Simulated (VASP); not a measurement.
MoW:

```
Mo W
1.0
     1.57928   -2.23430    0.00000
     1.57928    2.23430    0.00000
     0.00000    0.00000    4.48659
Mo W
1 1
Direct
  0.00000 0.00000 0.00000
  0.50000 0.50000 0.50000
```

The cell comes from a database or a generator and needn't be the stable form of this composition.

* Program: VASP 6.6.1
* Task: relaxation of cell and atoms
* Functional: PBEsol
* Potentials or basis: VASP PAW PBE potentials, release 64 (Mo_sv, W_sv)
* Cutoff: 600 eV
* k mesh: 16 × 16 × 10
* Occupations: gaussian, width 0.1 eV
* Spin: no spin polarisation

At the start: pressure -5.3 GPa; volume 15.83 Å³/atom.

How do energy, volume and symmetry change on relaxing?

Over 19 steps the energy falls by 5.0 meV/atom and the volume is 15.55 Å³/atom (-1.8 %); space group Cmmm (No. 65, to 0.05 Å).

The path:
```
step  energy change (eV)  largest force (eV/Å)  pressure (GPa)  volume (Å³)
   1              0.0000                0.0000           -5.30        31.66
   2              0.0952                0.0000           20.03        29.32
   3             -0.0098                0.0000           -0.08        31.10
   4             -0.0098                0.0000           -0.03        31.09
   5             -0.0098                0.0000            0.21        31.07
   6             -0.0099                0.0000            0.17        31.08
   7             -0.0099                0.0000            0.17        31.07
   8             -0.0099                0.0000           -0.41        31.14
   9             -0.0100                0.0000            0.04        31.09
  10             -0.0100                0.0000            0.02        31.10
  11             -0.0100                0.0000           -0.07        31.10
  12             -0.0100                0.0000           -0.12        31.10
  13             -0.0100                0.0000           -0.11        31.10
  14             -0.0099                0.0000            0.32        31.06
  15             -0.0100                0.0000            0.13        31.09
  16             -0.0100                0.0000            0.05        31.09
  17             -0.0100                0.0000            0.04        31.09
  18             -0.0100                0.0000            0.03        31.10
  19             -0.0100                0.0000            0.00        31.10
```

Final structure:
```xyz
2
Lattice="1.5725 -2.2231 0.0000 1.5725 2.2231 0.0000 0.0000 0.0000 4.4476" Properties=species:S:1:pos:R:3 pbc="T T T"
Mo    0.0000    0.0000    0.0000
W     1.5725    0.0000    2.2238
```

Caveat: the PAW data sets were made with another functional, which shifts forces and pressure a little.

The PBEsol cell relaxation behind this (2 atoms in its input) needed 14 min of wall time on one MPI rank of Intel Xeon 6975P-C (Granite Rapids). The command was `mpirun -np 1 vasp_std > vasp.out`. The host was shared with other jobs.
